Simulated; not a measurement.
Method: DFT PBE, scalar-relativistic, plane waves, PAW. Settings: cutoff 420 eV, Γ-centred meshes spaced at most about 0.3 Å⁻¹, and about 0.25 Å⁻¹ or finer for metals (2π included), Gaussian smearing. No spin polarisation.

All energies are static (0 K, no zero-point motion).

Compare these two cells of ZrSe3, each relaxed at this level.

A.

Space group P-6m2 (No. 187). a = 6.359 Å, b = 6.359 Å, c = 3.694 Å, α = 90.00°, β = 90.00°, γ = 120.00°
```tsv
atom	site	symmetry	x	y	z
Zr	1e	-6m2	0.6667	0.3333	0.0000
Se	3k	mm2	0.4905	0.5095	0.5000
```

B.

Space group P2_1/m (No. 11). a = 5.484 Å, b = 3.780 Å, c = 10.286 Å, α = 90.00°, β = 97.06°, γ = 90.00°
```
atom  site  symmetry       x       y       z
  Zr    2e         m  0.2834  0.2500  0.6453
  Se    2e         m  0.1039  0.7500  0.8050
  Se    2e         m  0.5369  0.7500  0.8049
  Se    2e         m  0.2383  0.7500  0.4496
```

Question: Which form is favoured at zero pressure, and by what margin per atom?

Answer: B is lower, by 0.40 eV/atom. A has space group P-6m2 (No. 187), 32.3 Å³/atom and no gap on its mesh; B has space group P2_1/m (No. 11), 26.5 Å³/atom and a gap of 0.45 eV. Counting Se atoms around Zr (those within 1.25 times the shortest such distance or 1.15 times the sum of covalent radii), A has Zr 6 and B has Zr 8. B holds Se–Se pairs (shortest 2.37 Å); in A the shortest Se–Se distance is 3.00 Å. In A, Zr is surrounded by 6 Se at 2.68 Å; Se is surrounded by 2 Zr at 2.68 Å and 2 Se at 3.00 Å. In B, Zr has 8 Se at 2.75–2.91 Å; Se on its first site has 1 Se at 2.37 Å and 2 Zr at 2.76 Å; Se on its second site is surrounded by 1 Se at 2.37 Å and 2 Zr at 2.76 Å; 1 more site not described. Origin: A, invented; B, reached from a cell as deposited in COD, among other starts.

Weakly bound directions are ill-defined at this level, which has no dispersion term (P2_1/m), and this can change margins and order among such cells. Kohn–Sham gaps at this level usually fall short of measured ones. Cells relaxed within their symmetry can be saddle points.
